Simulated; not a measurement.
NbC (Niobocarbide):

```
CELL_PARAMETERS angstrom
0.00000 2.23455 2.23455
2.23455 0.00000 2.23455
2.23455 2.23455 0.00000
ATOMIC_POSITIONS crystal
Nb 0.00000 0.00000 0.00000
C 0.50000 0.50000 0.50000
```

Base run:

```yaml
Program: an electronic-structure code
Functional: PBE
Potentials_or_basis: all-electron LAPW, scalar-relativistic
Cutoff: 288 eV (chosen from the basis error)
Basis_error_allowed: 0.001 eV/atom
k_mesh: 10 × 10 × 10
Occupations: fermi-dirac, width 0.05 eV
Spin: no spin polarisation
```

Its results: pressure 3.2 GPa.

After a change of settings the same cell gave: pressure 5.9 GPa. Which change was it?
A. functional from PBE to revPBE
B. functional from PBE to BLYP
C. functional from PBE to RPBE
D. functional from PBE to LDA

A.

revPBE binds less tightly than PBE, so the same cell stands under more pressure.

Time and hardware: 6 timed runs behind this (inputs of 2 atoms) took 12 to 14 s of wall time each (median 12 s), on one thread of Arm Neoverse V1. The hosts were shared, and the program was a development build.
